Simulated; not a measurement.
# AlIr under strain

Level of theory: DFT PBE, scalar-relativistic, plane waves, PAW. (420 eV cutoff, 14×14×14 k-mesh, Gaussian smearing of 0.10 eV, no spin polarisation)

The relaxed crystal:

```xyz
2
Lattice="3.0157 0.0000 0.0000 0.0000 3.0157 0.0000 0.0000 0.0000 3.0157" Properties=species:S:1:pos:R:3 pbc="T T T"
Al    0.0000    0.0000    0.0000
Ir    1.5078    1.5078    1.5078
```

Deformation: uniaxial strain along c, with the lengths of a and b and the atoms relaxed and the angles held, all within the symmetry that the strain leaves. Energies are extrapolated to zero smearing.

Spin–orbit coupling is left out, which can shift energies with elements as heavy as these.

```csv
strain (%),ΔE (meV/atom),a (Å),b (Å),c (Å)
-6.0,52.3,3.074,3.074,2.835
-4.0,21.6,3.054,3.054,2.895
-2.0,5.1,3.035,3.035,2.955
+0.0,0.0,3.016,3.016,3.016
+2.0,2.7,2.991,2.991,3.076
+4.0,7.2,2.970,2.970,3.136
+6.0,16.0,2.950,2.950,3.197
```

What stiffness (1/V) d²E/dε² at zero strain does a cubic fit over all points give?

A cubic fit gives (1/V) d²E/dε² = 221 GPa at zero strain (Young's modulus along this axis, angles held).

How does the free axis a answer a small strain?

Between the innermost points its strain is -0.36 times the applied one.

Wall-clock times with 2 atoms in the input, where recorded: PBE single point, 2.6 s; PBE cell relaxation (6 runs), 26 to 33 s each. They ran on one thread (processor not recorded). Each time covers all that its run computed. The program was a development build.
